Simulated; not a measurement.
## HF on several surfaces: where does it stick?

Plane-wave DFT, PBE+D3(BJ), scalar-relativistic PAW potentials, cutoff 420 eV, no spin-orbit coupling; no spin polarisation. One HF on the relaxed slab of each surface, relaxed from 2 starts; the lowest end is kept. E_ads counts from the clean slab and the free molecule, negative is bound, no zero-point or thermal terms.

| surface | area per molecule (Å²) | slab thickness (Å) |
| --- | --- | --- |
| Pt (Fm-3m)(100), top plane Pt | 31 | 5.9 |
| TiC (Fm-3m)(100), top plane TiC | 37 | 6.4 |
| TaC (Fm-3m)(111), top plane Ta | 34 | 6.4 |

Task: Order the surfaces by binding, and say what becomes of the molecule.

Result:
```tsv
surface	E_ads (eV)	ends as	lowest atom over the slab (Å)
TaC (Fm-3m)(111), top plane Ta	-2.46	F + H	0.83
TiC (Fm-3m)(100), top plane TiC	-0.51	one piece	1.63
Pt (Fm-3m)(100), top plane Pt	-0.23	one piece	2.02
```

Task: What does that mean for selective growth or etching at 400 K?

Result: Where it stays in one piece the residence time is τ = 10⁻¹³ s × exp(−E_ads/k_BT): TiC (Fm-3m)(100), top plane TiC 10^-7 s, Pt (Fm-3m)(100), top plane Pt 10^-10 s. Where it came apart without a barrier in the relaxation, the energy is that of a reaction, and the way back is recombination. The spread of 2.23 eV between the strongest and the weakest surface is 65 k_BT, which favours TaC (Fm-3m)(111), top plane Ta. Selectivity in a process also hangs on barriers, coverage, defects and the groups that really cover the surface; few starts were tried, so lower ends can exist.

Spin-orbit coupling, left out, matters for the members with heavy elements. Slabs are thin, meshes coarse (errors of a tenth or two of an eV), and their faces ideal or simply closed, not reconstructed as in a reactor.

Cost: about 130 core-minutes for the runs cited, on Intel Xeon 6975P-C (Granite Rapids), AMD EPYC 9R45 (Zen 5), Arm Neoverse V2 (shared hosts).